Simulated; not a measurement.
SnS, DFT, PBEsol, all-electron LAPW, scalar-relativistic, run on 1 thread of Arm Neoverse V1 on a shared host.

The cell is COD entry 1537798, as deposited and not checked against the literature; nothing was relaxed. The listed cell was then made from it by scaling, straining or moving an atom.

Command: `dft run input.yaml --threads 1 --pin off --max-ram 3072MiB --backend cpu --events-out ev --progress --plain --runs-dir out`

```yaml
crystal:
  lattice:
    - [0.0, 2.9381622711, 2.9381622711]
    - [2.9381622711, 0.0, 2.9381622711]
    - [2.9381622711, 2.9381622711, 0.0]
  atoms:
    - { symbol: Sn, position: [0.5, 0.5, 0.5] }
    - { symbol: S, position: [0.0, 0.0, 0.0] }
kpoints:
  mp_grid: { grid: [9, 9, 9] }
scf:
  occupations: { method: fermi_dirac, width: 0.03 }
hamiltonian:
  xc: pbesol
  pseudopotentials: { kind: all_electron, lapw: { basis_error: 0.0005 } }
output:
  forces: true
  stress: true
  eigenvalues: true
```

Problem. How large is the problem that the program sets up?

Solution. 35 irreducible k-points, 307 plane waves at Γ, 22 bands.

Problem. About how long does it take, and how much memory does it use?

Solution. 7.5 s of wall time for 7 SCF iterations, with a peak of 0.28 GiB. Times on shared machines scatter by tens of per cent.

Problem. And the same cell and mesh by all-electron PAW (datasets made for this crystal), asked for forces, stress, eigenvalues, efg, on the same hardware?

Solution. 4.7 s, peak memory 0.38 GiB.

Problem. And the same cell and mesh by frozen-core PAW, asked for forces, stress, eigenvalues, efg, on the same hardware?

Solution. 3.3 s, peak memory 0.35 GiB.
